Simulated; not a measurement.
Superlattices of relaxed bulk AlN (F-43m, not its usual structure, 10.67 Å³/atom, gap on the mesh 3.31 eV) and GaN in the same structure; m/n counts planes of the exchanged element, first for AlN. Cell and atoms are relaxed, and the formation energy counts from both relaxed end members.

Theory: DFT PBE, scalar-relativistic, plane waves, PAW.

Plane waves to 420 eV, a k mesh through Γ of 10×10×10 on the computed 6-atom cell and Gaussian smearing (0.02 eV); no spin polarisation.

Start (1/2 along [001]):

```xyz
6
Lattice="0.0000 -3.1820 0.0000 3.1820 0.0000 0.0000 -1.5910 1.5910 6.7500" Properties=species:S:1:pos:R:3 pbc="T T T"
Al    0.0000    0.0000    0.0000
Ga    1.5910   -1.5910    2.2500
N     0.0000   -1.5910    3.3750
N     1.5910    0.0000    1.1250
Ga    0.0000    0.0000    4.5000
N     1.5910    0.0000    5.6250
```

**Question.** What does the relaxation give?

**Answer.** The free energy falls by 13 meV/atom.

- formation energy (meV/atom): 2.5
- volume (Å³/atom): 11.38
- gap on the mesh (eV): 2.24

Relaxed structure:
```
CELL_PARAMETERS angstrom
0.00000 -3.18462 0.00000
3.18462 0.00000 0.00000
-1.59231 1.59231 6.73542
ATOMIC_POSITIONS crystal
Al 0.00000 0.00000 0.00000
Ga 0.66463 0.66463 0.32925
N 0.75000 0.25000 0.50000
N 0.07849 0.57849 0.15699
Ga 0.33537 0.33537 0.67075
N 0.42151 0.92151 0.84301
```

The run took 18 s on 2 threads of AMD EPYC 9R45 96-Core Processor (Zen 5) (shared host), peak memory 0.49 GiB.